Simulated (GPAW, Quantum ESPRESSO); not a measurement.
## Zn K-edge XANES of ZnO (zincite, P6_3mc)

Do two independent programs agree on the Zn K edge of ZnO (zincite, P6_3mc)? The same cell and functional are run with XSpectra and with GPAW.

Main program and level: Quantum ESPRESSO 7.5; core-hole supercells, plane-wave PAW LDA (first program; GPAW 26.7.0 follows as the second).

An experiment to compare with: “Ultrafast dynamic Coulomb screening of X-ray core excitons in photoexcited semiconductors” (2024, arxiv:2412.01945). Picosecond X-ray transient absorption at the Zn K- and L3-edges of photoexcited ZnO thin films was measured as a function of laser fluence, with thermal contributions subtracted. The spectral changes were compared with many-body calculations to show that photoexcited carriers screen the core excitons. It reports Zn K-edge features by X-ray absorption spectroscopy in fluorescence mode on (0001)-oriented 283 nm film grown by pulsed laser deposition on c-sapphire, p-polarised beam at 45 deg incidence; the values are set beside the results at the end.

## 1. The structure

The structure is hexagonal, space group P6_3mc (No. 186). The conventional cell has a = 3.249 Å, b = 3.249 Å, c = 5.206 Å, α = 90.00°, β = 90.00°, γ = 120.00°. Nearest to Zn lie 4 O at 1.97 to 1.98 Å. Nearest to O lie 4 Zn at 1.97 to 1.98 Å. Farther neighbours and most contacts between anions are not listed.

## 2. The field without a hole (Quantum ESPRESSO)

The ground state comes first: it tells whether the system has a gap, which decides how the excited electron is treated.

Input file scf.in:

```
&control
   calculation='scf', prefix='x', pseudo_dir='../pp', outdir='tmp', tprnfor=.true.
/
&system
   ibrav=0, nat=4, ntyp=3, nbnd=22
   ecutwfc=62, ecutrho=410
   occupations='smearing', smearing='mv', degauss=0.015
/
&electrons
   conv_thr=4.0e-08, electron_maxstep=120
   mixing_beta=0.5
/
ATOMIC_SPECIES
Zn3 1.0 Zn.lda-dn-kjpaw.UPF
Zn 1.0 Zn.lda-dn-kjpaw.UPF
O 1.0 O.lda-n-kjpaw.UPF
CELL_PARAMETERS angstrom
  3.24930800 0.00000000 0.00000000
  -1.62465400 2.81398327 0.00000000
  0.00000000 0.00000000 5.20570900
ATOMIC_POSITIONS crystal
Zn3  0.66666667 0.33333333 0.00000000
Zn   0.33333333 0.66666667 0.50000000
O    0.33333333 0.66666667 0.87901000
O    0.66666667 0.33333333 0.37901000
K_POINTS automatic
9 9 5 0 0 0
```

Input file Zn.lda-dn-kjpaw.ld1.in:

```
&input
   title='Zn', zed=30., rel=1, iswitch=3, dft='PZ',
   config='[Ar] 4s2 4p0.3 3d9.7'
/
&inputp
   file_pseudopw='Zn.lda-dn-kjpaw.UPF', author='',
   lpaw=.true.,
   pseudotype=3,
   lloc=-1,
   rcloc=1.9,
   which_augfun='PSQ',
   rmatch_augfun_nc=.true.,
   nlcc=.true.,
   new_core_ps=.true.,
   rcore=1.0,
   tm=.true.,
   lgipaw_reconstruction=.true., use_paw_as_gipaw=.true.
/
6
4S  1  0  2.00  0.00  1.20  2.20  0.0
4S  1  0  0.00  6.10  1.20  2.20  0.0
4P  2  1  0.30  0.00  1.20  2.20  0.0
4P  2  1  0.00  6.30  1.20  2.20  0.0
3D  3  2  9.70  0.00  1.20  1.70  0.0
3D  3  2  0.00 -0.80  1.20  1.70  0.0
```

Input file O.lda-n-kjpaw.ld1.in:

```
&input
   title='O', zed=8., rel=1, iswitch=3, dft='PZ',
   config='[He] 2s2 2p4'
/
&inputp
   file_pseudopw='O.lda-n-kjpaw.UPF', author='',
   lpaw=.true.,
   pseudotype=3,
   lloc=-1,
   rcloc=1.1,
   which_augfun='PSQ',
   rmatch_augfun_nc=.true.,
   nlcc=.true.,
   new_core_ps=.true.,
   rcore=0.7,
   tm=.true.,
   lgipaw_reconstruction=.true., use_paw_as_gipaw=.true.
/
4
2S  1  0  2.00  0.00  1.00  1.30  0.0
2S  1  0  0.00  1.00  1.00  1.30  0.0
2P  2  1  4.00  0.00  0.90  1.35  0.0
2P  2  1  0.00  0.05  0.90  1.35  0.0
```

Run with:

```sh
> OMP_NUM_THREADS=1 mpirun --oversubscribe --bind-to none -np 4 pw.x -nk 4 -in scf.in > scf.out
```

Log:

```text
     [... banner and references ...]
using ibrav=0 with symmetry is DISCOURAGED, use correct ibrav instead

     G-vector sticks info
     --------------------

     Using Slab Decomposition

     bravais-lattice index     =            0
     lattice parameter (alat)  =       6.1403  a.u.
     unit-cell volume          =     321.2099 (a.u.)^3
     number of atoms/cell      =            4
     number of atomic types    =            3
     number of electrons       =        36.00
     number of Kohn-Sham states=           22
     kinetic-energy cutoff     =      62.0000  Ry
     charge density cutoff     =     410.0000  Ry
     scf convergence threshold =      4.0E-08
     mixing beta               =       0.5000
     number of iterations used =            8  plain     mixing
     Exchange-correlation= SLA  PZ   NOGX NOGC
                           (   1   1   0   0   0   0   0)

     celldm(1)=   6.140302  celldm(2)=   0.000000  celldm(3)=   0.000000
     celldm(4)=   0.000000  celldm(5)=   0.000000  celldm(6)=   0.000000

     crystal axes: (cart. coord. in units of alat)
               a(1) = (   1.000000   0.000000   0.000000 )
               a(2) = (  -0.500000   0.866025   0.000000 )
               a(3) = (   0.000000   0.000000   1.602098 )

     reciprocal axes: (cart. coord. in units 2 pi/alat)
               b(1) = (  1.000000  0.577350 -0.000000 )
               b(2) = (  0.000000  1.154701  0.000000 )
               b(3) = (  0.000000 -0.000000  0.624182 )

     PseudoPot. #1 for Zn:     Pseudo is Projector augmented-wave + core cor, Zval = 12.0

     PseudoPot. #2 for Zn:     Pseudo is Projector augmented-wave + core cor, Zval = 12.0

     ../pp/O.lda-n-kjpaw.UPF
     Pseudo is Projector augmented-wave + core cor, Zval =  6.0
     Shape of augmentation charge: PSQ
     Using radial grid of 1095 points,  4 beta functions with:
                l(1) =   0
                l(2) =   0
                l(3) =   1
                l(4) =   1
     Q(r) pseudized with 0 coefficients

     atomic species   valence    mass     pseudopotential
     Zn3              12.00     1.00000     Zn( 1.00)
     Zn               12.00     1.00000     Zn( 1.00)
     O                 6.00     1.00000     O ( 1.00)

      6 Sym. Ops. (no inversion) found

   Cartesian axes

     site n.     atom                  positions (alat units)
         1        Zn3    tau(   1) = (   0.5000000   0.2886751   0.0000000  )
         2        Zn     tau(   2) = (  -0.0000000   0.5773503   0.8010489  )
         3        O      tau(   3) = (  -0.0000000   0.5773503   1.4082599  )
         4        O      tau(   4) = (   0.5000000   0.2886751   0.6072111  )

     number of k points=    50  Marzari-Vanderbilt smearing, width (Ry)=  0.0150
                       cart. coord. in units 2pi/alat
        k(    1) = (   0.0000000   0.0000000   0.0000000), wk =   0.0049383
        k(    2) = (   0.0000000   0.0000000   0.1248363), wk =   0.0098765
        k(    3) = (   0.0000000   0.0000000   0.2496727), wk =   0.0098765
        k(    4) = (   0.0000000   0.1283001   0.0000000), wk =   0.0296296
        k(    5) = (   0.0000000   0.1283001   0.1248363), wk =   0.0296296
[...]
k(   48) = (  -0.1111111  -0.4490502   0.2496727), wk =   0.0592593
        k(   49) = (  -0.2222222  -0.5132002   0.1248363), wk =   0.0592593
        k(   50) = (  -0.2222222  -0.5132002   0.2496727), wk =   0.0592593

     Dense  grid:    45063 G-vectors     FFT dimensions: (  40,  40,  64)

     Smooth grid:    21229 G-vectors     FFT dimensions: (  32,  32,  50)

     Initial potential from superposition of free atoms

     starting charge      35.9947, renormalised to      36.0000
     Starting wfcs are   26 randomized atomic wfcs
     Checking if some PAW data can be deallocated...

     per-process dynamical memory:    69.2 Mb

     Self-consistent Calculation

[...]
total energy              =    -558.36998132 Ry
     estimated scf accuracy    <       0.00000306 Ry

     iteration # 10     ecut=    62.00 Ry     beta= 0.50
     Davidson diagonalization with overlap
     ethr =  8.50E-09,  avg # of iterations =  3.4

     End of self-consistent calculation

          k = 0.0000 0.0000 0.0000 (  2683 PWs)   bands (ev):

   -10.9972 -10.2198   1.0845   1.0845   1.1206   1.1232   1.2809   1.2809
     2.2612   2.2612   2.4811   2.4811   2.7569   6.0107   6.0107   6.7592
     6.8321   6.8321   7.5401  11.8855  14.9358  19.4726

          k = 0.0000 0.0000 0.1248 (  2665 PWs)   bands (ev):

   -10.9270 -10.2982   0.9703   1.0469   1.0942   1.0942   1.2521   1.2521
     2.2901   2.2901   2.4690   2.4690   3.1925   6.0273   6.0907   6.0907
     6.7556   6.7556   8.3936  11.5722  15.2193  19.4833

          k = 0.0000 0.0000 0.2497 (  2634 PWs)   bands (ev):

   -10.7393 -10.4992   0.8388   0.8976   1.1282   1.1282   1.1879   1.1879
[...]
6.5529   6.5529   9.6040  10.7396  16.0839  17.5549

          k = 0.0000 0.1283 0.0000 (  2657 PWs)   bands (ev):

[...]
6.6750   6.7445   8.4128  12.3892  14.9271  18.2954

          k = 0.0000 0.1283 0.1248 (  2656 PWs)   bands (ev):

[...]
6.5691   6.6608   8.9222  12.0256  15.2176  18.3501

[...]
k = 0.3333 0.5774 0.0000 (  2616 PWs)   bands (ev):

[...]
k = 0.3333 0.5774 0.1248 (  2643 PWs)   bands (ev):

[...]
k = 0.3333 0.5774 0.2497 (  2655 PWs)   bands (ev):

[...]
k = 0.0000-0.1283 0.1248 (  2656 PWs)   bands (ev):

[...]
k = 0.0000-0.1283 0.2497 (  2652 PWs)   bands (ev):

[...]
k = 0.0000-0.2566 0.1248 (  2649 PWs)   bands (ev):

[...]
k = 0.0000-0.2566 0.2497 (  2637 PWs)   bands (ev):

[...]
k = 0.0000-0.3849 0.1248 (  2641 PWs)   bands (ev):

[...]
k = 0.0000-0.3849 0.2497 (  2646 PWs)   bands (ev):

[...]
k = 0.0000-0.5132 0.1248 (  2651 PWs)   bands (ev):

[...]
k = 0.0000-0.5132 0.2497 (  2651 PWs)   bands (ev):

[...]
k =-0.1111-0.3208 0.1248 (  2645 PWs)   bands (ev):

[...]
k =-0.1111-0.3208 0.2497 (  2644 PWs)   bands (ev):

[...]
k =-0.1111-0.4491 0.1248 (  2652 PWs)   bands (ev):

[...]
k =-0.1111-0.4491 0.2497 (  2646 PWs)   bands (ev):

[...]
5.4060   5.7475  12.2017  12.9157  15.2483  15.3709

          k =-0.2222-0.5132 0.1248 (  2639 PWs)   bands (ev):

[...]
2.2602   2.3712   2.5601   2.6996   2.9938   3.4293   3.6987   4.6867
     5.1961   5.5461  13.1769  14.1709  14.8061  15.2418

          k =-0.2222-0.5132 0.2497 (  2652 PWs)   bands (ev):

   -10.1396 -10.0863   0.8849   0.9268   1.3179   1.4450   1.7253   1.7323
     2.3357   2.3742   2.6427   2.7360   3.0827   3.2698   4.1765   4.7135
     5.3545   5.6683  13.2992  13.7458  15.0724  15.3569

     the Fermi energy is     7.3613 ev

     WARNING: integrated charge=    36.00039985, expected=    36.00000000

!    total energy              =    -558.36997805 Ry
     total all-electron energy =     -7472.913387 Ry
     estimated scf accuracy    <       0.00000004 Ry
     smearing contrib. (-TS)   =       0.00000440 Ry
     internal energy E=F+TS    =    -558.36998246 Ry

     The total energy is F=E-TS. E is the sum of the following terms:
     one-electron contribution =    -150.61831849 Ry
     hartree contribution      =     116.58238434 Ry
     xc contribution           =    -107.61059451 Ry
     ewald contribution        =    -217.74669760 Ry
     one-center paw contrib.   =    -198.97675621 Ry

     convergence has been achieved in  10 iterations

     Forces acting on atoms (cartesian axes, Ry/au):

     atom    1 type  1   force =     0.00000000   -0.00000000   -0.00203680
     atom    2 type  2   force =     0.00000000   -0.00000000   -0.00206469
     atom    3 type  3   force =     0.00000000    0.00000000    0.00203668
     atom    4 type  3   force =     0.00000000    0.00000000    0.00206481

     Total force =     0.004102     Total SCF correction =     0.000059

     XML data file, charge density, pseudopotentials, collected wavefunctions

=------------------------------------------------------------------------------=
   JOB DONE.
=------------------------------------------------------------------------------=
```

Run time: 15 s. Hardware: 4 MPI ranks of Intel Xeon 6975P-C (Granite Rapids), shared host; peak memory 0.12 GiB; 59 s of CPU time.

Absorbing atoms carry a label of their own (element plus a letter or digit), as the spectrum program needs them as separate species.

The mesh shows a gap of 0.71 eV, so the hole is first treated in a charged cell, without the excited electron.

## 3. Spectrum without a core hole, Zn atom 1 (Quantum ESPRESSO)

Without a hole the spectrum is the empty density of states of the right symmetry on the absorber, weighted by matrix elements. It needs only the small cell and serves as the baseline.

The absorber has 4 O at 1.97 Å (tetrahedral, site symmetry 3m).

Input file xspectra.in:

```
&input_xspectra
   calculation='xanes_dipole', edge='K'
   prefix='x', outdir='tmp', xiabs=1, xe0=7.1861
   xonly_plot=.false., x_save_file='xanes.sav'
   xniter=3000, xcheck_conv=20, xerror=0.005
   xcoordcrys=.false., xepsilon(1)=1, xepsilon(2)=0, xepsilon(3)=0
/
&plot
   xnepoint=413, xemin=-10, xemax=45, terminator=.true., cut_occ_states=.true.
   xgamma=0.4
/
&pseudos
   filecore='../Zn.wfc'
/
&cut_occ
   cut_desmooth=0.1, cut_stepl=0.05, cut_stepu=0.05, cut_ierror=1e-5
/
6 6 4 0 0 0
```

Run with:

```sh
> OMP_NUM_THREADS=1 mpirun --oversubscribe --bind-to none -np 4 xspectra.x -nk 4 -in xspectra.in > xspectra.out
```

Log:

```text
     [... banner and references ...]
Reading input_file

     calculation: xanes_dipole

     xepsilon  [cartesian coordinates]:   1.000000   0.000000   0.000000

     xonly_plot: FALSE
        => complete calculation: Lanczos + spectrum plot

     filecore (core-wavefunction file): ../Zn.wfc

     main plot parameters:
        cut_occ_states: TRUE
        gamma_mode:  constant
        -> using xgamma [eV]:  0.40
        xemin [eV]: -10.00
        xemax [eV]:  45.00
        xnepoint:  413
        xe0 [eV]:   7.186100 (energy zero read in input file)

[...]
Results of STEP 1 successfully written in x_save_file
     x_save_file name:
     ->  xanes.sav
     x_save_file version:  2

     ... End STEP 1 ...

     ... Begin STEP 2 ...

     The spectrum is calculated using the following parameters:
        xe0 [eV]:    7.1861
        the occupied states are elimintate from the spectrum
        xemin [eV]: -10.00
        xemax [eV]:  45.00
        xnepoint:  413
        constant broadening parameter [eV]:    0.400
        Core level energy [eV]:  -9659.
         (from electron binding energy of neutral atoms in X-ray data booklet)

     Cross-section successfully written in xanes.dat

     ... End STEP 2 ...

                                END JOB XSpectra
```

Run time: 31 s. Hardware: 4 MPI ranks; peak memory 0.1 GiB.

The core hole lives too briefly for so narrow a line (tabulated full width 1.7 eV). The run keeps xgamma small, and the tables are broadened afterwards: Lorentzian half width 0.83 eV up to 4 eV, rising linearly to 1.75 eV at 25 eV (not a setting of the program: the run's 0.4 eV curve was folded afterwards with a further Lorentzian).

The Zn K spectrum, Zn atom 1, no core hole (energy from the lowest empty level; intensity scaled to a mean of 1 over the first 20 eV; folded afterwards to Lorentzian half width 0.83 eV up to 4 eV, rising linearly to 1.75 eV at 25 eV; the points at xe0, where the cut of filled states can leave a spike, are interpolated; polarised curves are means over the symmetry-equivalent atoms):

```tsv
E (eV)	isotropic	ε ⊥ c	ε ∥ c
-2.0	0.06	0.06	0.06
-1.4	0.07	0.07	0.07
-0.8	0.07	0.07	0.07
-0.2	0.08	0.08	0.08
0.4	0.09	0.09	0.09
1.0	0.11	0.11	0.11
1.6	0.13	0.13	0.13
2.2	0.16	0.16	0.16
2.8	0.20	0.20	0.20
3.4	0.26	0.26	0.25
4.0	0.32	0.32	0.32
4.6	0.41	0.41	0.40
5.2	0.48	0.49	0.47
5.8	0.53	0.54	0.51
6.4	0.59	0.60	0.58
7.0	0.70	0.68	0.73
7.6	0.80	0.73	0.92
8.2	0.86	0.77	1.05
8.8	0.97	0.85	1.20
9.4	1.14	1.01	1.41
10.0	1.35	1.25	1.54
10.6	1.52	1.50	1.58
11.2	1.70	1.80	1.51
11.8	1.90	2.14	1.42
12.4	2.05	2.39	1.37
13.0	2.06	2.37	1.46
13.6	1.92	2.07	1.62
14.2	1.74	1.74	1.75
14.8	1.61	1.51	1.80
15.4	1.44	1.33	1.67
16.0	1.27	1.18	1.45
16.6	1.17	1.10	1.31
17.2	1.12	1.05	1.26
17.8	1.09	1.03	1.22
18.4	1.08	1.03	1.20
19.0	1.12	1.06	1.25
19.6	1.19	1.12	1.35
20.2	1.28	1.19	1.47
20.8	1.35	1.26	1.53
21.4	1.40	1.33	1.55
22.0	1.42	1.37	1.53
22.6	1.40	1.37	1.45
23.2	1.36	1.38	1.34
23.8	1.36	1.41	1.24
24.4	1.39	1.48	1.20
25.0	1.42	1.53	1.20
25.6	1.41	1.51	1.19
26.2	1.38	1.47	1.19
26.8	1.35	1.42	1.21
27.4	1.32	1.36	1.25
28.0	1.30	1.31	1.30
28.6	1.28	1.25	1.34
29.2	1.26	1.22	1.34
29.8	1.24	1.21	1.30
30.4	1.23	1.22	1.26
31.0	1.23	1.24	1.21
31.6	1.21	1.24	1.16
```

Main maxima below 30 eV (height): 12.7 eV (2.08), 22.0 eV (1.42) and 25.2 eV (1.42). A K edge sees empty p states on the absorber.

## 4. Supercell without a hole, the energy reference (Quantum ESPRESSO)

The photon energy needs a difference of total energies, so the cell and mesh of the coming hole run are first run without a hole.

Input file scf.in:

```
&control
   calculation='scf', prefix='x', pseudo_dir='../pp', outdir='tmp', tprnfor=.true.
/
&system
   ibrav=0, nat=12, ntyp=2, nbnd=58
   ecutwfc=62, ecutrho=410
   occupations='fixed'
/
&electrons
   conv_thr=1.2e-07, electron_maxstep=120
   mixing_beta=0.5
/
ATOMIC_SPECIES
Zn 1.0 Zn.lda-dn-kjpaw.UPF
O 1.0 O.lda-n-kjpaw.UPF
CELL_PARAMETERS angstrom
  0.00000000 -5.62796655 0.00000000
  4.87396200 -2.81398327 0.00000000
  -1.62465400 2.81398327 5.20570900
ATOMIC_POSITIONS crystal
Zn   0.66666667 0.33333333 0.00000000
Zn   0.00000000 0.66666667 0.00000000
Zn   0.33333333 0.00000000 0.00000000
Zn   0.83333333 0.16666667 0.50000000
Zn   0.16666667 0.50000000 0.50000000
Zn   0.50000000 0.83333333 0.50000000
O    0.95967000 0.29300333 0.87901000
O    0.29300333 0.62633667 0.87901000
O    0.62633667 0.95967000 0.87901000
O    0.79300333 0.45967000 0.37901000
O    0.12633667 0.79300333 0.37901000
O    0.45967000 0.12633667 0.37901000
K_POINTS automatic
4 4 4 0 0 0
```

Run with:

```sh
> OMP_NUM_THREADS=1 mpirun --oversubscribe --bind-to none -np 4 pw.x -nk 4 -in scf.in > scf.out
```

Log:

```text
     [... banner and references ...]
[banner, memory and clock lines left out]
Found identity + (  0.3333  0.3333  0.0000) symmetry
     This is a supercell, fractional translations are disabled
     using ibrav=0 with symmetry is DISCOURAGED, use correct ibrav instead

     G-vector sticks info

     bravais-lattice index     =            0
     lattice parameter (alat)  =      10.6353  a.u.
     unit-cell volume          =     963.6296 (a.u.)^3
     number of atoms/cell      =           12
[...]
Forces acting on atoms (cartesian axes, Ry/au):

     atom    1 type  1   force =    -0.00000074   -0.00000212   -0.00205576
     atom    2 type  1   force =     0.00000220    0.00000042   -0.00205576
     atom    3 type  1   force =    -0.00000146    0.00000170   -0.00205576
[...]
atom   11 type  2   force =     0.00000020    0.00000008    0.00204594
     atom   12 type  2   force =    -0.00000017    0.00000013    0.00204594

     Total force =     0.007099     Total SCF correction =     0.000050

     XML data file, charge density, pseudopotentials, collected wavefunctions
[key lines of the parts left out:]
!    total energy              =   -1675.11039708 Ry
convergence has been achieved in  15 iterations
```

The job ended after 86 s (4 MPI ranks; peak memory 0.3 GiB; 5.7 min of CPU time).

Reference energy: -305022.505 eV with the cores included.

(Continued in part 2 of 6.)

[Banner, clock and machine lines of the logs are left out without a mark of their own.]

[Logs are printed without paths, hosts, clocks, repeated set-up lines and the standing remarks that a program may print on its own settings, such as how far it seeks lower states.]

[Hosts, paths, dates, database ids (printed as entryN), source tags and the programs' standing remarks are cut or masked in the printed files.]

[Lists of maxima count a maximum above −3 eV only where it reaches 4 % of the highest in the window and stands out from its surroundings by 2 % of it (1.5 % where it reaches 55 %); shoulders and weaker maxima are passed over, and of the rest the first, up to two pre-edge ones and the few strongest are named.]
